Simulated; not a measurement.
# TiRh (Pm-3m): equation of state

How stiff is TiRh in PBE, and what volume does it want? The cell is scaled to several volumes.

Program: an electronic-structure code. These are calculated values, not measurements. Logs are shortened: lines on timing, memory, paths and dates and some standing lists are left out, and cuts for length are marked.

### 1 The structure

The structure is cubic, space group Pm-3m (No. 221). The conventional cell has a = 3.115 Å, b = 3.115 Å, c = 3.115 Å, α = 90.00°, β = 90.00°, γ = 90.00°. Rh (site symmetry m-3m) is surrounded by 8 Ti at 2.70 Å. Ti (site symmetry m-3m) is surrounded by 8 Rh at 2.70 Å.

The cell comes from a database or a generator and needn't be the stable form of this composition.

### 2 Equation of state, PBE

Potentials or basis: all-electron LAPW, scalar-relativistic.

No new run: the results of the series are fitted here.

Results:

```
Equilibrium volume                      : 15.04 Å³/atom
Bulk modulus                            : 188 GPa
Pressure derivative of the bulk modulus : 4.4
```

Energy against volume, from the lowest point:
```csv
volume (Å³/atom),energy (meV/atom)
14.209,29.82
14.511,11.55
14.813,1.90
15.116,0.00
15.418,5.03
15.720,16.29
16.023,33.12
```

Timing: the PBE equation of state behind this (2 atoms in its input) took 75 s of wall time on one thread of Arm Neoverse V1. The host was shared, and the program was a development build.
